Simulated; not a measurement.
Generalised stacking fault in Al2O3

All numbers below come from an electronic-structure code, DFT LDA, scalar-relativistic, plane waves, PAW. Settings: plane waves to 420 eV, k-mesh 6×6×3 (Γ-centred), Gaussian smearing 0.05 eV. No spin polarisation. Energies are free energies at this smearing, counted from the undisturbed cell; pressure is positive in compression.

The undisturbed cell (relaxed at this level; this form isn't the usual structure):

```
Al O
1.0
    -4.77133    0.00000    0.00000
    -2.38566   -4.13209    0.00000
    -2.38566   -1.37736    8.86180
Al O
8 12
Direct
  0.00000 0.00000 0.68125
  0.50000 0.50000 0.18125
  0.25000 0.25000 0.93125
  0.75000 0.75000 0.43125
  0.15317 0.15317 0.22175
  0.65317 0.65317 0.72175
  0.34683 0.34683 0.64075
  0.84683 0.84683 0.14075
  0.99616 0.60833 0.79378
  0.49616 0.10833 0.29378
  0.89167 0.21701 0.06872
  0.39167 0.71701 0.56872
  0.21701 0.50384 0.06872
  0.71701 0.00384 0.56872
  0.28299 0.99616 0.79378
  0.78299 0.49616 0.29378
  0.60833 0.28299 0.79378
  0.10833 0.78299 0.29378
  0.50384 0.89167 0.06872
  0.00384 0.39167 0.56872
```

The cut lies on the cell's a–b face, a (0 0 -1) plane (indices in the standard cell, whose axes needn't be the Cartesian ones shown) of area 19.72 Å², between layers 1.22 Å apart. Vector c is tilted by f times 1·a + 0·b (length 4.771 Å) with the atoms' Cartesian places fixed: one unrelaxed fault a cell.

| f | γ (mJ/m²) | shear traction, the slope of γ along the slip (GPa) | gap on the mesh (eV) |
| --- | --- | --- | --- |
| 0.0000 | 0 | 0.0 | 6.17 |
| 0.1000 | 978 | 47.4 | 5.87 |
| 0.2000 | 4869 | 109.2 | 5.36 |
| 0.3000 | 8856 | 22.7 | 4.85 |
| 0.4000 | 6625 | -85.2 | 4.57 |
| 0.5000 | 3465 | -38.7 | 4.67 |
| 0.6000 | 2472 | -11.1 | 4.95 |
| 0.7000 | 1946 | -12.2 | 5.12 |
| 0.8000 | 1290 | -15.4 | 5.40 |
| 0.9000 | 492 | -16.6 | 5.87 |

Cost: 10 runs of about 13 core-minutes in all, on Intel Xeon Platinum 8259CL (Skylake/Cascade Lake) (shared hosts).